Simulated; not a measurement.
# Cs2NaYCl6 (Fm-3m): Gd in place of Y, part 2 of 2

Aim: put Gd in place of Y into a supercell of Cs2NaYCl6 (Fm-3m) with 20 atoms, relax the atoms and find what it costs and how the neighbours respond.

DFT PBE+U (U_eff = 3 eV on Gd 4f), scalar-relativistic, plane waves, PAW. The steps go on from the part before.

## (3) The perfect crystal in the supercell of 20 atoms

Input file input.yaml:

```yaml
crystal:
  lattice:
    - [0.0, -5.4540097303, 5.4540097303]
    - [0.0, 5.4540097303, 5.4540097303]
    - [-10.9080194606, 0.0, 0.0]
  atoms:
    - { symbol: Cs, position: [0.0, 0.5, 0.25] }
    - { symbol: Cs, position: [0.5, 0.0, 0.75] }
    - { symbol: Cs, position: [0.0, 0.5, 0.75] }
    - { symbol: Cs, position: [0.5, 0.0, 0.25] }
    - { symbol: Na, position: [0.0, 1.0, 0.5] }
    - { symbol: Na, position: [0.5, 0.5, 0.0] }
    - { symbol: "Y", position: [0.5, 0.5, 0.5] }
    - { symbol: "Y", position: [0.0, 0.0, 0.0] }
    - { symbol: Cl, position: [0.0, 1.0, 0.7577952244] }
    - { symbol: Cl, position: [0.5, 0.5, 0.2577952244] }
    - { symbol: Cl, position: [0.7422047756, 0.7422047756, 0.5] }
    - { symbol: Cl, position: [0.2422047756, 0.2422047756, 0.0] }
    - { symbol: Cl, position: [0.0, 1.0, 0.2422047756] }
    - { symbol: Cl, position: [0.5, 0.5, 0.7422047756] }
    - { symbol: Cl, position: [0.2577952244, 0.7422047756, 0.5] }
    - { symbol: Cl, position: [0.7577952244, 0.2422047756, 0.0] }
    - { symbol: Cl, position: [0.7422047756, 0.2577952244, 0.5] }
    - { symbol: Cl, position: [0.2422047756, 0.7577952244, 0.0] }
    - { symbol: Cl, position: [0.2577952244, 0.2577952244, 0.5] }
    - { symbol: Cl, position: [0.7577952244, 0.7577952244, 0.0] }
basis:
  ecutwfc: 420
  xc_grid: 2
kpoints:
  mp_grid: { grid: [2, 2, 2], shift: [0.5, 0.5, 0.5] }
hamiltonian:
  xc: pbe
scf:
  occupations: { method: gaussian, width: 0.02 }
output:
  forces: true
  stress: true
  eigenvalues: true
```

Run with:

```sh
> dft run input.yaml --threads 8 --pin off --max-ram 14336MiB --backend cpu --events-out ev --progress --plain --runs-dir out
```

Standard output:

```text
Warning: RAYON_NUM_THREADS=8 ignored (pool sized by the plan → 8); use --threads N
Engine: dft, aarch64-unknown-linux-gnu
Pseudopotentials: kind: paw
Pseudopotential: Cs, paw, valence charge 9, recommended cutoff 420 eV (normal), Cs.paw
Pseudopotential: Na, paw, valence charge 9, recommended cutoff 420 eV (normal), Na.paw
Pseudopotential: Y, paw, valence charge 11, recommended cutoff 420 eV (normal), Y.paw
Pseudopotential: Cl, paw, valence charge 7, recommended cutoff 420 eV (normal), Cl.paw
Functional definition: PBE
  parameter kappa = 0.804
  parameter beta = 0.06672455060314922
  exchange = pbe_x(kappa = kappa, mu = beta*pi^2/3)
  correlation = pbe_c(beta = beta)
Crystal: 20 atoms, lattice volume = 648.945 Å³
Basis set: ecut = 420 eV, 12721 PW (Γ), exchange–correlation on 108×108×150 points (8 copies of the dense FFT grid, shifted against one another)
Bands: 100, of which v1, the nominal top of the filled ones, is band 80 counted from 1 (79 counted from 0)
Symmetry: 32 space group operations
Space group: Fm-3m (ITA 225), of the structure as read, at distance tolerance 8.7e-5 Å
k-points: 1 of 8
Non-local potential: Cs, projectors of the file, l = 0: 3, l = 1: 2, l = 2: 2, l = 3: 2
Non-local potential: Na, projectors of the file, l = 0: 3, l = 1: 2, l = 2: 1
Non-local potential: Y, projectors of the file, l = 0: 3, l = 1: 2, l = 2: 2, l = 3: 1
Non-local potential: Cl, projectors of the file, l = 0: 2, l = 1: 2, l = 2: 2
PAW form: soft (Blöchl's): semilocal exchange-correlation on the pseudo side does not see the compensation charge
PAW one-centre angular grid: Cs, 194 points (default); XC on 64 Gauss nodes
PAW one-centre angular grid: Na, 110 points (default); XC on 64 Gauss nodes
PAW one-centre angular grid: Y, 590 points (default); XC on 64 Gauss nodes
PAW one-centre angular grid: Cl, 110 points (default); XC on 64 Gauss nodes
Initial density: superposition of atomic densities (neutral atoms: chi_scale 0, normalization atom), corrected by the library's trained network
Initial wavefunctions: pseudopotential atomic-orbital guess
Functional: x = pbe(κ = 0.804, μ = 0.2195149727645171), c = pbe(β = 0.06672455060314922)
SCF iter   1: F=—  HF=-46350.483509 eV  |F-HF|=—  |Δ(HF+E_count)|=         —  Δρ=2.14e-4  dr2=2.24e-4  ethr=1.77e-3  ⟨swp⟩=7.0  Hψ=458  notcnv=0  defer=3
preconditioner: auto → Resta (q_TF=auto, 2.160 Å⁻¹)  ε∞=3.1  [insulator: Δε(μ)=5.250 eV  Ē_g=10.902 eV  σ=0.020 eV  W_gap=1.00  n_scr=122 (ndim 8)  ℏωp=16.0 eV  f_vac=0.040  D(μ)=0.00/eV (n_scr^D=0)  ε∞_Penn≈3.1]
SCF iter   2: F=—  HF=-46350.483661 eV  |F-HF|=—  |Δ(HF+E_count)|=   1.52e-4  Δρ=1.21e-4  dr2=7.16e-5  ethr=1.40e-7  ⟨swp⟩=3.0  Hψ=254  notcnv=0  defer=9
SCF iter   3: F=—  HF=-46350.483917 eV  |F-HF|=—  |Δ(HF+E_count)|=   2.56e-4  Δρ=3.76e-5  dr2=1.97e-5  ethr=4.48e-8  ⟨swp⟩=2.0  Hψ=156  notcnv=0  defer=2
automatic band count: iteration 3 solves 93 bands in place of 100: the levels show a gap, and the empty bands left out lie too high to hold charge; the band table lists the bands solved (type scf.n_extra_bands for more)
SCF iter   4: F=—  HF=-46350.483918 eV  |F-HF|=—  |Δ(HF+E_count)|=   8.12e-7  Δρ=1.39e-5  dr2=1.80e-6  ethr=1.23e-8  ⟨swp⟩=2.0  Hψ=117  notcnv=0  defer=2
iter 5 did not close the SCF: its close was put off for the readings that it lacked (scf_convergence_deferred on its scf_iter line)
SCF iter   5: F=-46350.483919 eV  HF=-46350.483919 eV  |F-HF|=5.57e-8  |Δ(HF+E_count)|=   6.51e-7  Δρ=2.82e-6  dr2=6.40e-8  ethr=1.12e-9  ⟨swp⟩=2.0  Hψ=134  notcnv=0  defer=2
SCF iter   6: F=-46350.483919 eV  HF=-46350.483919 eV  |F-HF|=2.52e-9  |Δ(HF+E_count)|=   6.98e-8  Δρ=9.06e-7  dr2=6.74e-9  ethr=4.00e-11  ⟨swp⟩=10.0  Hψ=401  notcnv=0
SCF 1 converged in 6 iterations: F = -46350.483919 eV  dr2 = 6.74e-9
SCF converged after 6 iterations
Free energy (F): -46350.483919 eV
Harris-Foulkes:  -46350.483919 eV  (|F-HF|=2.52e-9)
Internal energy: -46350.483919 eV  (E = F + TS)
E sigma→0 (E₀):  -46350.483919 eV
Fermi energy:    4.241280 eV
--- Per-component energies (eV) ---
  E_band       = -1254.274167
  E_kinetic    = 3356.207434
  E_local      = -8909.522248  (includes V_loc(G=0)·N_el)
  E_nonlocal   = 790.292698
  E_hartree    = 3108.435598
  E_xc         = -2414.324710
  E_vxc        = -2476.869522  (∫ρ·V_xc dr)
  E_paw        = -34355.331924  (= ΣΔE_a)
  E_vpaw       = -231.253332  (= ΣTr[D̂ρ^β])
  E_aug_tail   = 0.001027  (compensation charges beyond the density's cutoff)
  E_ewald      = -7926.241793
  E_smearing   = -0.000000  (= −TS)
  E_closure    = 0.000000  (closes the sum)
  Σ components = -46350.483919   (vs F -46350.483919, Δ=0.00e0)
--- Forces (eV/Å), atoms counted from 1 ---
  atom   1  Cs    -0.00000000     0.00000000     0.00000000
  atom   2  Cs    -0.00000000     0.00000000     0.00000000
  atom   3  Cs    -0.00000000     0.00000000    -0.00000000
  atom   4  Cs    -0.00000000     0.00000000    -0.00000000
  atom   5  Na     0.00000000     0.00000000     0.00000000
  atom   6  Na     0.00000000    -0.00000000    -0.00000000
  atom   7  Y     -0.00000000    -0.00000000    -0.00000000
  atom   8  Y      0.00000000     0.00000000    -0.00000000
  atom   9  Cl     0.00140303     0.00000000     0.00000000
  atom  10  Cl     0.00140303     0.00000000     0.00000000
  atom  11  Cl     0.00000000    -0.00000000     0.00139690
  atom  12  Cl     0.00000000     0.00000000     0.00139690
  atom  13  Cl    -0.00140303    -0.00000000    -0.00000000
  atom  14  Cl    -0.00140303    -0.00000000    -0.00000000
  atom  15  Cl     0.00000000     0.00139690     0.00000000
  atom  16  Cl     0.00000000     0.00139690     0.00000000
  atom  17  Cl     0.00000000    -0.00139690    -0.00000000
  atom  18  Cl     0.00000000    -0.00139690    -0.00000000
  atom  19  Cl     0.00000000    -0.00000000    -0.00139690
  atom  20  Cl     0.00000000    -0.00000000    -0.00139690
  max |Σ_I F_I| component: 4.34e-19 eV/Å
--- Stress (GPa, compression-positive) ---
        0.001295       0.000000       0.000000
        0.000000      -0.030082       0.000000
        0.000000       0.000000      -0.030082
  P = ⅓ Tr σ = -0.0196 GPa (-0.196 kbar)
--- Band table (eV) ---
  k-point 0: bands = ["-47.5606", "-47.5606", "-38.8729", "-38.8729", "-19.4803", "-19.4803", "-19.4803", "-19.4802", "-19.4802", "-19.4802", "-18.9218", "-18.9217", "-18.9216", "-18.9215", "-18.9215", "-18.9215", "-17.3245", "-17.3221", "-17.3213", "-17.3195", "-11.0923", "-11.0508", "-10.9274", "-10.8820", "-10.8527", "-10.8415", "-10.7756", "-10.7714", "-10.7606", "-10.7596", "-10.7311", "-10.7306", "-4.2024", "-4.2009", "-4.1630", "-4.1629", "-4.1622", "-4.1609", "-4.1542", "-4.1373", "-4.1360", "-4.1287", "-4.1217", "-4.1178", "-0.6436", "-0.3969", "-0.3333", "-0.1329", "0.0370", "0.0697", "0.1917", "0.2261", "0.2835", "0.2950", "0.3489", "0.3831", "0.4007", "0.4222", "0.4363", "0.5148", "0.5595", "0.5773", "0.9308", "0.9576", "0.9893", "0.9907", "1.0720", "1.0802", "1.1168", "1.1428", "1.1970", "1.2815", "1.2959", "1.3112", "1.3682", "1.4496", "1.4659", "1.4668", "1.4803", "1.6164", "6.8661", "6.9726", "6.9931", "6.9989", "7.0128", "7.1477", "7.8322", "8.1926", "8.5144", "8.7126", "8.7647", "8.8940", "8.9469"]
```

Wall time 1.1 s (8 threads of Arm Neoverse V1, shared host); peak memory 0.81 GiB.

Read off: volume 32.447 Å³/atom, pressure -0.02 GPa, mesh gap 5.25 eV.

## (4) Charge 0, atoms relaxed

input.yaml, as its differences from that of step 3:

```diff
@@ -12,3 +12,3 @@
     - { symbol: Na, position: [0.5, 0.5, 0.0] }
-    - { symbol: "Y", position: [0.5, 0.5, 0.5] }
+    - { symbol: Gd, position: [0.5, 0.5, 0.5], spin: 7.0 }
     - { symbol: "Y", position: [0.0, 0.0, 0.0] }
@@ -26,2 +26,18 @@
     - { symbol: Cl, position: [0.7577952244, 0.7577952244, 0.0] }
+  host:
+    lattice:
+      - [0.0, 5.4540097303, 5.4540097303]
+      - [5.4540097303, 0.0, 5.4540097303]
+      - [5.4540097303, 5.4540097303, 0.0]
+    atoms:
+      - { symbol: Cs, position: [0.75, 0.75, 0.75] }
+      - { symbol: Cs, position: [0.25, 0.25, 0.25] }
+      - { symbol: Na, position: [0.5, 0.5, 0.5] }
+      - { symbol: "Y", position: [0.0, 0.0, 0.0] }
+      - { symbol: Cl, position: [0.7577952244, 0.2422047756, 0.2422047756] }
+      - { symbol: Cl, position: [0.2422047756, 0.2422047756, 0.7577952244] }
+      - { symbol: Cl, position: [0.2422047756, 0.7577952244, 0.7577952244] }
+      - { symbol: Cl, position: [0.2422047756, 0.7577952244, 0.2422047756] }
+      - { symbol: Cl, position: [0.7577952244, 0.2422047756, 0.7577952244] }
+      - { symbol: Cl, position: [0.7577952244, 0.7577952244, 0.2422047756] }
 basis:
@@ -33,7 +49,18 @@
   xc: pbe
+  hubbard: { sites: [{ species: Gd, l: f, u_eff: 3.0 }] }
 scf:
   occupations: { method: gaussian, width: 0.02 }
+  lower_state_search: "off"
 output:
   forces: true
-  stress: true
+  stress: false
   eigenvalues: true
+  populations: true
+  hubbard: { sites: [{ species: Gd, l: f }] }
+  charged_corrections: { defect_position: [0.5, 0.5, 0.5] }
+magnetization:
+  spin_polarized: true
+relax:
+  adjacent_minimum: "off"
+  f_tol: 0.03
+  max_steps: 40
```

Run with:

```sh
> dft run input.yaml --threads 8 --pin off --max-ram 14336MiB --backend cpu --events-out ev --progress --plain --runs-dir out
```

Standard output, cut to the lines that bear on the results:

```text
Warning: RAYON_NUM_THREADS=8 ignored (pool sized by the plan → 8); use --threads N
Cs: projections on atomic orbitals take those of the free atom [Kr 4d10] 5s2 5p6 6s1, of charge +0.00 (hamiltonian.pseudopotentials.projection_atoms); the dataset's partial waves leave at most 8.5e-6 of an orbital's norm unspanned inside its sphere
Na: projections on atomic orbitals take those of the free atom [He] 2s2 2p6 3s1, of charge +0.00 (hamiltonian.pseudopotentials.projection_atoms); the dataset's partial waves leave at most 1.8e-8 of an orbital's norm unspanned inside its sphere
Gd: projections on atomic orbitals take those of the free atom [Kr 4d10] 4f7 5s2 5p6 5d1 6s2, of charge +0.00 (hamiltonian.pseudopotentials.projection_atoms); the dataset's partial waves leave at most 2.5e-4 of an orbital's norm unspanned inside its sphere
[...]
spin=Collinear: Resta preconditioning applied to the charge; magnetization (m = ρ↑ − ρ↓) channel mixes plain (no charge-response kernel on spin).
[...]
spin-set hold released at iteration 5 (site moments contracting): the magnetisation degrees of freedom join the quasi-Newton model from the next iteration; the mixer history was flushed
[...]
relax step   1: F+E_penalty+E_count = -51833.76258395 eV  Δ(F+E_penalty+E_count) = +0.000e0 eV  max|allowed force component| = 2.808e-1 eV/Å  Δτ_max = 0.0000 Å  (11 SCF iters, dr2 threshold 2.25e-5 eV, accepted)
[...]
relax step   2: F+E_penalty+E_count = -51833.78421044 eV  Δ(F+E_penalty+E_count) = -2.163e-2 eV  max|allowed force component| = 8.754e-2 eV/Å  Δτ_max = 0.0379 Å  (6 SCF iters, dr2 threshold 4.93e-6 eV, accepted)
SCF iter   1: F=—  HF=-51833.786685 eV  |F-HF|=—  |Δ(HF+E_count)|=         —  Δρ=1.09e-4 (↑1.04e-4 ↓1.09e-4)  dr2=5.18e-4  dr2_m=2.79e-6  M=7.000 μB ∫|m|=7.087 μB  β_m=0.30  ethr=2.80e-6  ⟨swp⟩=2.5  Hψ=420  notcnv=0  defer=34
```

## (5) More of the same log: Gd_Y, charge +0, atoms relaxed at the host's cell

The log, continued, cut to the lines that bear on the results:

```text
[...]
spin=Collinear: Resta preconditioning applied to the charge; magnetization (m = ρ↑ − ρ↓) channel mixes plain (no charge-response kernel on spin).
SCF iter   2: F=—  HF=-51833.786602 eV  |F-HF|=—  |Δ(HF+E_count)|=   8.35e-5  Δρ=7.30e-5 (↑7.30e-5 ↓7.13e-5)  dr2=2.17e-4  dr2_m=1.44e-6  M=7.000 μB ∫|m|=7.088 μB  β_m=0.56  ethr=3.10e-7  ⟨swp⟩=1.0  Hψ=248  notcnv=0  defer=34
[...]
SCF iter   5: F=-51833.786605 eV  HF=-51833.786605 eV  |F-HF|=2.95e-8  |Δ(HF+E_count)|=   3.11e-8  Δρ=1.51e-6 (↑1.51e-6 ↓1.20e-6)  dr2=8.43e-8  dr2_m=1.31e-9  M=7.000 μB ∫|m|=7.087 μB  ethr=5.99e-11  ⟨swp⟩=11.5  Hψ=1165  notcnv=0
[...]
relax step   3: F+E_penalty+E_count = -51833.78660538 eV  Δ(F+E_penalty+E_count) = -2.395e-3 eV  max|allowed force component| = 7.546e-3 eV/Å  Δτ_max = 0.0088 Å  (5 SCF iters, accepted)
SCF converged after 5 iterations
Magnetization: 7.0000 μB (87.0000 up, 80.0000 down)
[...]
     8     Cl      7.5062    -0.0001
     9     Cl      7.4918    -0.0035
    10     Cl      7.4914    -0.0037
    11     Cl      7.5077    -0.0000
    12     Cl      7.5062    -0.0001
    13     Cl      7.4918    -0.0035
    14     Cl      7.4914    -0.0037
    15     Cl      7.5077    -0.0000
    16     Cl      7.4914    -0.0037
    17     Cl      7.5077    -0.0000
    18     Cl      7.4914    -0.0037
    19     Cl      7.5077    -0.0000
  spilling = 0.002557 (of n_electrons = 167.000000)
--- Occupation matrices: 1 shell (run DFT+U table (all-electron-ortho-atomic); ε = 2.38e-4) ---
  Gd6 f_4F: site group D4h (4/mmm)
  Gd6 f_4F up     Tr n = 6.9979  λ = 1.000 1.000 1.000 1.000 1.000 1.000 1.000  [7× z3 0.14 (T1u 0.43) Eu(0.57)]
  Gd6 f_4F dn     Tr n = 0.0680  λ = 0.000 0.006 0.006 0.006 0.017 0.017 0.017  [xyz 1.00 (A2u 1.00) B2u(1.00) | 3× z(x2-y2) 0.33 (T2u 1.00) Eu(0.67) | 3× z3 0.33 (T1u 1.00) Eu(0.67)]
  Tr n, λ and their labels are of the run-group-symmetrised matrices; stabiliser: 16 of 32 elements of G0×{1,Θ} (closed), max defect 2.9e-15 at τ = 5.0e-5
```

Wall time 8.3 s (8 threads of Arm Neoverse V1, shared host); peak memory 1.2 GiB.

Relaxation path:

```tsv
step	energy from step 1 (eV/cell)	largest force component (eV/Å)
1	0.0000	0.2808
2	-0.0216	0.0875
3	-0.0240	0.0075
```

Step 1 is the start.

The largest move, 0.03 Å, is shared by several atoms, Cl10 among them.

Result: free energy -51833.787 eV, gap on the mesh 4.14 eV, cell moment 7.00 μB.

The shells' filling, with natural orbitals sorted by occupation:

```tsv
shell	channel	electrons	over 0.8	0.2 to 0.8	under 0.2
Gd 4f (atom 7)	up	7.00	7	0	0
Gd 4f (atom 7)	down	0.07	0	0	7
```

## (6) How the shell moved

| state | neighbours of the first change (round the atom where it ends) | largest move from the ideal sites (Å) | cell moment (μB) | gap on the mesh (eV) |
| --- | --- | --- | --- | --- |
| ideal sites | 6 Cl at 2.64 Å |  | 0.00 |  |
| charge 0 | 6 Cl at 2.67 Å | 0.03 | 7.00 | 4.14 |

## (7) What came out

What follows sums up all 2 parts.

```
             quantity   value
largest move, neutral  0.03 Å
```

**Reading.** No formation energy is given, since an element that carries a U changes in number or a reference is missing. In the neutral cell the 6 nearest neighbours move out by 0.03 Å on average. A cell of 20 atoms is small: the defect feels its images, and no test of size was made. The electronic state reached may lie above the lowest one, which would shift these energies. Spin–orbit coupling is left out.
